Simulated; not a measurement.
NbIr:

```
Ir Nb
1.0
     2.85035    0.00000    0.00000
     0.00000    2.85035    0.00000
     0.00000    0.00000    3.86100
Ir Nb
1 1
Direct
  0.00000 0.00000 0.00000
  0.50000 0.50000 0.50000
```

| Property | Result |
| --- | --- |
| Program | unnamed code |
| Task | relaxation of cell and atoms |
| Functional | LDA |
| Potentials or basis | built-in PAW |
| Cutoff | 420 eV (not typed: the program's choice for these potentials) |
| k mesh | 9 × 9 × 7 |
| Occupations | fermi-dirac, width 0.05 eV |
| Spin | no spin polarisation |

At the start: volume 15.68 Å³/atom.

Q: How do energy, volume and symmetry change on relaxing?

A: It ends after 5 steps and the volume is 15.27 Å³/atom (-2.7 %); space group P4/mmm (No. 123, to 0.05 Å).

The path:
```tsv
step	energy change (eV)	largest force (eV/Å)	volume (Å³)
1	0.0000	0.0000	31.37
2	-0.0211	0.0000	30.63
3	-0.0215	0.0000	30.53
4	-0.0215	0.0000	30.53
5	-0.0213	0.0000	30.53
```

Final structure:
```yaml
crystal:
  lattice:
    - [2.81305, 0.00000, 0.00000]
    - [0.00000, 2.81305, 0.00000]
    - [0.00000, 0.00000, 3.85863]
  atoms:
    - { symbol: Ir, position: [0.00000, 0.00000, 0.00000] }
    - { symbol: Nb, position: [0.50000, 0.50000, 0.50000] }
```

Caveat: the plane-wave basis is chosen anew once the cell has moved, so the energies of steps on either side of that aren't comparable; the PAW data sets come from PBE, with cores solved anew for the run's functional, which leaves a small shift of forces and pressure.

Timing: the LDA cell relaxation behind this (2 atoms in its input) took 6.1 s (wall time) on 2 threads of Arm Neoverse V2, with a peak memory of 0.33 GiB. Command: `dft run input.yaml --threads 2 --pin off --max-ram 5632MiB --backend cpu --events-out ev --progress --plain --runs-dir out`. The host was shared with other jobs. The program was a development build.
